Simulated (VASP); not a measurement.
Write the native input for VASP 6.6.1 that does the following.

```yaml
Task: single point
Functional: PBE
Potentials_or_basis: VASP PAW PBE potentials, release 64 (Hg, S)
Cutoff: 520 eV
k_mesh: 8 × 8 × 8
Occupations: gaussian, width 0.03 eV
Spin: no spin polarisation
Further_INCAR_settings: ALGO = Fast; EDIFF = 1e-06
```

The structure of HgS lies in POSCAR:

```
HgS
1.0
    0.0000000000      2.9258500000      2.9258500000
    2.9258500000      0.0000000000      2.9258500000
    2.9258500000      2.9258500000      0.0000000000
Hg S
1 1
Direct
    0.0000000000      0.0000000000      0.0000000000
    0.7500000000      0.7500000000      0.7500000000
```

Measurements of this composition are mostly on another form, of space group No. 152.

One way to write it, as run:

INCAR

```
SYSTEM = HgS
ALGO = Fast
EDIFF = 1E-6
ENCUT = 520
GGA = PE
ISIF = 2
ISMEAR = 0
LASPH = .TRUE.
LCHARG = .FALSE.
LREAL = .FALSE.
LWAVE = .FALSE.
NELM = 80
PREC = Accurate
SIGMA = 0.03
```

KPOINTS

```
k-points
0
G
  8 8 8
  0 0 0
```

Potentials or basis: VASP PAW PBE potentials, release 64 (Hg, S).

Command:

```console
$ cat potpaw_PBE.64/Hg/POTCAR potpaw_PBE.64/S/POTCAR > POTCAR
$ mpirun -np 1 vasp_std > vasp.out
```

It gave:

The pressure is 4.6 GPa and the band gap on the k mesh is none (metal or under the smearing width).

It took 27 s on 1 thread of AMD EPYC 7R43 64-Core Processor (Zen 3), on a shared host, peak memory 0.15 GiB.
